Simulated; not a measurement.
## InTe under changes of volume

One of the cells (29.218 Å³/atom); the others are scaled copies at fixed shape and fractional positions:

```xyz
2
Lattice="0.0000 3.0800 3.0800 3.0800 0.0000 3.0800 3.0800 3.0800 0.0000" Properties=species:S:1:pos:R:3 pbc="T T T"
Te    3.0800    3.0800    3.0800
In    0.0000    0.0000    0.0000
```

```yaml
Program: an electronic-structure code
Functional: PBE
Potentials_or_basis: PseudoDojo stringent (PBE files)
Cutoff: 1450 eV
Density_cutoff: 5800 eV
k_mesh: 8 × 8 × 8
Occupations: fermi-dirac, width 0.05 eV
Spin: no spin polarisation
```

| volume (Å³/atom) | energy over the lowest point (meV/atom) | pressure (GPa) |
| --- | --- | --- |
| 27.465 | 70.99 | 7.0 |
| 28.049 | 48.40 | 5.5 |
| 28.634 | 30.82 | 4.2 |
| 29.218 | 17.64 | 3.1 |
| 29.802 | 8.37 | 2.1 |
| 30.387 | ? | ? |
| 30.971 | 0.00 | 0.3 |

Q: What does the run at 30.387 Å³/atom give?

A: Energy over the lowest point 2.60 meV/atom; pressure 1.1 GPa.

Worked out: A Birch-Murnaghan fit of order 3 (a polynomial in V^(-2/3)) to the other rows has its minimum at 31.23 Å³/atom, just outside them, with B0 = V·E''(V) = 39 GPa and B' = 5.2. It gives 2.63 meV/atom at 30.387 Å³/atom, against the run's 2.60, and -dE/dV = 1.1 GPa, against 1.1.

Energies are extrapolated to zero smearing.

Timing: 7 timed runs behind this (PBE single point; inputs of 2 atoms) took 4.9 to 7.1 s of wall time each (median 5 s), on 2 threads of Arm Neoverse V2. Launch command: `dft run input.yaml --threads 2 --pin off --max-ram 5120MiB --backend cpu --events-out ev --progress --plain --runs-dir out`. The hosts were shared, so the times are rough. The program was a development build.
